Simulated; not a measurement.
CsNbF6: reading a single point

```
Cs F Nb
1.0
     3.98448    2.30044    2.75628
    -3.98448    2.30044    2.75628
     0.00000   -4.60088    2.75628
Cs F Nb
1 6 1
Cartesian
  0.0000 0.0000 0.0000
  -1.4858 0.4033 3.0201
  0.3937 -1.4884 3.0201
  1.0921 1.0851 3.0201
  1.4858 -0.4033 5.2488
  -0.3937 1.4884 5.2488
  -1.0921 -1.0851 5.2488
  0.0000 0.0000 4.1344
```

Method: r2SCAN, no spin polarisation; PAW, plane waves to 500 eV, 5×5×5 Γ-centred mesh, fermi-dirac occupations (width 0.1043 eV), atoms fixed.

Task: Is it stable against the elements?

Result: -3.43 eV an atom against the elements' usual phases (free molecules for gases, crystals otherwise, with no correction for O₂ or N₂), so it is bound against them; other compounds may still compete. Relaxing would lower it.

Task: Which element gives electrons and which takes them?

Result: Bader charges in e: Cs +0.96, Nb +3.16, F -0.69. In the mean Nb gives up most and F takes most.

Task: Is there a gap, and of what kind?

Result: The gap is 6.28 eV, indirect (the least direct gap found is 6.33 eV).

Task: What does the stress say?

Result: The pressure is 0.3 GPa (compression positive), so with the atoms held at these fractions the cell is close to zero pressure.

Task: Which orbitals make up the band edges?

Result: Within 0.7 eV of the edges, the states project mainly on F p (98 %) below the gap and on Nb d (70 %) and F p (24 %) above it.

Origin: a database entry at a rescaled volume.

Cost: the run behind this (8 atoms in its input) took 79 s of wall time on one thread (processor not recorded). The program was a development build.
